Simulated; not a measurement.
## A plane-wave run on Cu₂HgGeS₄

input.yaml

```yaml
crystal:
  lattice:
    - [0.0, 5.558698, 0.0]
    - [5.558698, 0.0, 0.0]
    - [2.779349, 2.779349, -5.339736]
  atoms:
    - { symbol: S, position: [0.4, 0.4, 0.7358] }
    - { symbol: S, position: [0.6, 0.1358, 0.2642] }
    - { symbol: S, position: [0.8642, 0.8642, 0.7358] }
    - { symbol: S, position: [0.1358, 0.6, 0.2642] }
    - { symbol: Ge, position: [0.5, 0.5, 0.0] }
    - { symbol: Hg, position: [0.0, 0.0, 0.0] }
    - { symbol: Cu, position: [0.75, 0.25, 0.5] }
    - { symbol: Cu, position: [0.25, 0.75, 0.5] }
  symmetry: { tolerance: 0.0003 }
kpoints:
  mp_grid: { grid: [7, 7, 7], shift: [0, 0, 0] }
  band_path:
    path:
      - [0.0, 0.0, 0.0]
      - [0.5, 0.5, 0.5]
      - [0.5, 0.5, 0.25]
      - [0.0, 0.5, 0.0]
      - [0.0, 0.0, 0.0]
      - [0.0, 0.0, -0.5]
      - [0.0, 0.36453828, -0.31773086]
      - [0.0, 0.63546172, 0.31773086]
      - [0.0, 0.0, 0.0]
      - [0.5, 0.5, 0.5]
      - [0.36453828, 0.63546172, 0.5]
    npoints: 6
magnetization:
  spin_polarized: false
scf:
  occupations: { method: cold, width: 0.0771 }
  lower_state_search: "off"
  max_iter: 200
hamiltonian:
  pseudopotentials: { kind: paw }
  xc: pbesol
total_charge: -1
basis:
  ecutwfc: 420
  fft_grid_basis: typed
output:
  forces: true
  stress: true
  eigenvalues: true
  bader: true
  populations: true
  elf: true
  write_potential: true
  volumetric_format: npy
  dos:
    e_range: [-12, 8]
    de: 0.05
    projected: { site_lists: { Cu: [Cu], Ge: [Ge], Hg: [Hg], S: [S] } }
checkpoint:
  read: saved_state
```

The saved state is an earlier solution for the same cell, perhaps on another mesh. 

Parts of the output:

```
Pseudopotentials: kind: paw
Pseudopotential: S, paw, valence charge 6, recommended cutoff 420 eV (normal), S.paw
Pseudopotential: Ge, paw, valence charge 14, recommended cutoff 420 eV (normal), Ge.paw
Pseudopotential: Hg, paw, valence charge 20, recommended cutoff 420 eV (normal), Hg.paw
Pseudopotential: Cu, paw, valence charge 19, recommended cutoff 420 eV (normal), Cu.paw
Functional definition: PBEsol
  exchange = pbesol_x
  correlation = pbesol_c
Crystal: 8 atoms, lattice volume = 164.993 Å³
Basis set: ecut = 420 eV, 3217 PW (Γ), exchange–correlation on 80×80×90 points (8 copies of the dense FFT grid, shifted against one another)
Bands: 59, of which v1, the nominal top of the filled ones, is band 49 counted from 1 (48 counted from 0)
Symmetry: 8 space group operations
Space group: I-42m (ITA 121), of the structure as read, at distance tolerance 1.6e-3 Å
k-points: 40 of 343 (time reversal used)
Initial density: read from a saved state, or passed on in memory by an earlier SCF of this step, an earlier step, the calling program or the single point that the run made first
Functional: x = pbesol(κ = 0.804, μ = 0.1235), c = pbesol(β = 0.046)
SCF iter   1: F=—  Δρ=2.30e-3  dr2=1.71e-3
SCF iter   2: F=—  S|Δr|=    0.00e0  Δρ=8.91e-4  dr2=1.12e-3
SCF iter   3: F=—  S|Δr|=    0.00e0  Δρ=6.60e-4  dr2=4.29e-4
SCF iter   4: F=—  S|Δr|=    0.00e0  Δρ=1.38e-4  dr2=3.32e-5
SCF iter   5: F=—  S|Δr|=    0.00e0  Δρ=6.21e-5  dr2=5.59e-6
SCF iter   6: F=—  S|Δr|=    0.00e0  Δρ=2.07e-5  dr2=1.49e-6
SCF iter   7: F=-34631.9468 eV  S|Δr|=    0.00e0  Δρ=6.42e-6  dr2=6.01e-8
Free energy (F): -34631.9468 eV
Harris-Foulkes:  -34631.9468 eV  (|F-HF|=1.99e-8)
Internal energy: -34631.9469 eV  (E = F + TS)
E sigma→0 (E₀):  -34631.9468 eV
Entropy (-TS):   0.0002 eV (0.020 meV/atom)
Fermi energy:    9.4070 eV
--- Per-component energies (eV) ---
  E_band       = -1649.7659
  E_kinetic    = 1755.0456
  E_local      = -17602.0592  (includes V_loc(G=0)·N_el)
  E_nonlocal   = 1414.9600
  E_hartree    = 7699.1442
  E_xc         = -862.6510
  E_vxc        = -914.6524  (∫ρ·V_xc dr)
  E_paw        = -17383.7466  (= ΣΔE_a)
  E_vpaw       = -1701.3290  (= ΣTr[D̂ρ^β])
  E_aug_tail   = 0.0017  (compensation charges beyond the density's cutoff)
  E_ewald      = -9654.5484
  E_core_change = 1.9068  (= ΣΔE_core)
  E_smearing   = 0.0002  (= −TS)
  E_deformation_potential = -13.4929  (in the stress; not in F)
--- Stress (GPa, compression-positive) ---
        0.0205       0.0000       0.0000
        0.0000       0.0205       0.0000
        0.0000       0.0000       0.0595
  P = ⅓ Tr σ = 0.0335 GPa (0.335 kbar)
--- Löwdin populations: 8 sites ---
  site symbol       q [e]
     0      S      6.6335
     1      S      6.6335
     2      S      6.6335
     3      S      6.6335
     4     Ge     13.7082
     5     Hg     19.0031
     6     Cu     18.4673
     7     Cu     18.4673
  spilling = 0.0085 (of n_electrons = 97.0000)
--- Bader charges: 8 sites ---
  site symbol  charge [e]  shift [e]
     0      S     -0.7730     0.0012
     1      S     -0.7730     0.0012
     2      S     -0.7730     0.0013
     3      S     -0.7730     0.0012
     4     Ge      0.9824     0.0000
     5     Hg      0.3244     0.0037
     6     Cu      0.3926     0.0007
     7     Cu      0.3926     0.0007
```

Origin: a database entry at a rescaled volume. Caveats: many states at the Fermi level without spin polarisation, so a magnetic state may lie lower; charged cell with a uniform background.

Timing: the run behind this (8 atoms in its input) needed 81 s (wall time) on one thread (processor not recorded). The program was a development build.
